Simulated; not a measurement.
# Nb2WSe6: tuning scf mixing beta

Input of the first run (scf mixing beta 0.05); the others differ in this setting and in those tied to it:

File input.yaml:

```yaml
crystal:
  lattice:
    - [3.3963738573, 0.0, 0.0]
    - [-1.6981869286, 2.9413460412, 0.0]
    - [0.0, 0.0, 31.8967421902]
  atoms:
    - { symbol: Se, position: [0.66666667, 0.33333334, 0.2351337311] }
    - { symbol: Nb, position: [0.0, 0.0, 0.2889985924] }
    - { symbol: Se, position: [0.66666667, 0.33333334, 0.3428634537] }
    - { symbol: Se, position: [0.0, 0.0, 0.4481573762] }
    - { symbol: W, position: [0.66666667, 0.33333334, 0.5] }
    - { symbol: Se, position: [0.0, 0.0, 0.5518426238] }
    - { symbol: Se, position: [0.66666667, 0.33333334, 0.6571365463] }
    - { symbol: Nb, position: [0.0, 0.0, 0.7110014076] }
    - { symbol: Se, position: [0.66666667, 0.33333334, 0.7648662689] }
  periodic: [true, true, false]
hamiltonian:
  xc: pbe
  pseudopotentials: { kind: paw }
kpoints:
  mp_grid: { grid: [7, 7, 1] }
scf:
  occupations: { method: cold, width: 0.1 }
  mixing: { beta: 0.05 }
output:
  forces: true
  eigenvalues: true
```

Potentials or basis: built-in PAW.

Launch:

```bash
$ dft run input.yaml --threads 16 --pin off --max-ram 65536MiB --backend cpu --events-out ev --progress --plain --runs-dir out
```

Hardware: 16 threads of Arm Neoverse N1.

| scf mixing beta | energy less the last converged row (meV/atom) | SCF cycles | wall time (s) | peak memory (GiB) |
| --- | --- | --- | --- | --- |
| 0.05 | 0.00 | 13 | 6.1 | 2 |
| 0.1 | 0.00 | 13 | 6.2 | 2 |
| 0.2 | 0.00 | 12 | 5.9 | 2 |
| 0.3 | 0.00 | 17 | 7 | 2 |
| 0.5 | 0.00 | 12 | 6.2 | 2 |
| 0.7 | 0.00 | 11 | 5.8 | 2 |
| 0.9 | 0.00 | 12 | 6.4 | 2 |

Fastest here: 0.7 (5.8 s), level within noise with 0.05, 0.1, 0.2, 0.5, 0.9; slowest of those that converged: 0.3 (7 s). These are single runs, one after another on one machine, so differences under about a fifth mean little.

Spin-orbit coupling is left out, which matters for the levels of W.
